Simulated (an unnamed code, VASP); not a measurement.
# BN in VASP and in the unnamed code

```
B N
1.0
     2.50875    0.00144    0.00000
     1.25312    2.17337    0.00000
     0.00000    0.00000   32.60000
B N
2 2
Direct
  0.49998 0.49998 0.44829
  0.50002 0.50002 0.55171
  0.83331 0.83331 0.44825
  0.16669 0.16669 0.55175
```

Alike in both runs: functional PBE; dispersion D3(BJ); k mesh 10 × 10 × 1; occupations gaussian, width 0.02 eV; no spin polarisation.

The unnamed code relaxed the structure, and its values are those at the end. VASP's run is a single point on that final structure, the one shown.

|  | VASP | unnamed code |
| --- | --- | --- |
| version | VASP 6.6.1 | unnamed code |
| potentials or method | VASP PAW PBE potentials, release 64 (B, N) | scalar-relativistic, plane waves, PAW |
| plane-wave cutoff (eV) | 520 | 420 |
| valence electrons in the cell | 16 | 16 |

|  | VASP | unnamed code | unnamed code less VASP |
| --- | --- | --- | --- |
| gap on the k mesh at the Fermi level (eV) | 4.43 | 4.44 | +0.003 |
| least direct gap on the mesh (eV) | 4.43 | 4.44 | +0.003 |

The unnamed code warned: «stress_scf_threshold_loose».

PBE gaps usually lie below the measured ones, often by a third to a half.

Cost of the runs:

- unnamed code: 49 s of wall time on 1 thread (processor not recorded), started by `dft run input.yaml --threads 1 --pin off --max-ram 3072MiB --backend cpu --events-out ev --progress --plain --runs-dir out`.

Each time is that of a single run on a shared host, so it is rough. The unnamed code's time covers its whole relaxation, of 5 steps. The unnamed code was a development build. These times show the scale of the cost.
